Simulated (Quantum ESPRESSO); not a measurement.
## LiBi under changes of volume

One of the cells (23.816 Å³/atom); the others are scaled copies at fixed shape and fractional positions:

```
CELL_PARAMETERS angstrom
3.32059 0.00000 0.00000
0.00000 3.32059 0.00000
0.00000 0.00000 4.31979
ATOMIC_POSITIONS crystal
Bi 0.00000 0.00000 0.00000
Li 0.50000 0.50000 0.50000
```

The cell comes from a database or a generator and needn't be the stable form of this composition.

```yaml
Program: Quantum ESPRESSO 7.5
Functional: PBE
Potentials_or_basis: SSSP 1.3 efficiency PBE
Cutoff: 748 eV
Density_cutoff: 5987 eV
k_mesh: 8 × 8 × 6
Occupations: fermi-dirac, width 0.05 eV
Spin: no spin polarisation
```

```csv
volume (Å³/atom),energy over the lowest point (meV/atom),pressure (GPa)
22.387,16.73,3.2
22.863,8.41,2.2
23.339,3.05,1.3
23.816,?,?
24.292,0.00,-0.3
24.768,1.82,-1.0
25.245,5.57,-1.6
```

Problem. What does the run at 23.816 Å³/atom give?

Solution. Energy over the lowest point 0.33 meV/atom; pressure 0.4 GPa.

Worked out: A Birch-Murnaghan fit of order 3 (a polynomial in V^(-2/3)) to the other rows has its minimum at 24.12 Å³/atom with B0 = V·E''(V) = 38 GPa and B' = 4.4 at fixed shape and positions, which overstates the stiffness. It gives 0.33 meV/atom at 23.816 Å³/atom, against the run's 0.33, and -dE/dV = 0.5 GPa, against 0.4.

Energies are extrapolated to zero smearing.

Run times: 7 timed runs behind this (PBE single point; inputs of 2 atoms) took 31 to 38 s of wall time each (median 34 s), on one thread of Arm Neoverse V1. Launch command: `OMP_NUM_THREADS=1 pw.x -in pw.in > pw.out`. The hosts were shared with other jobs, which can slow a run.
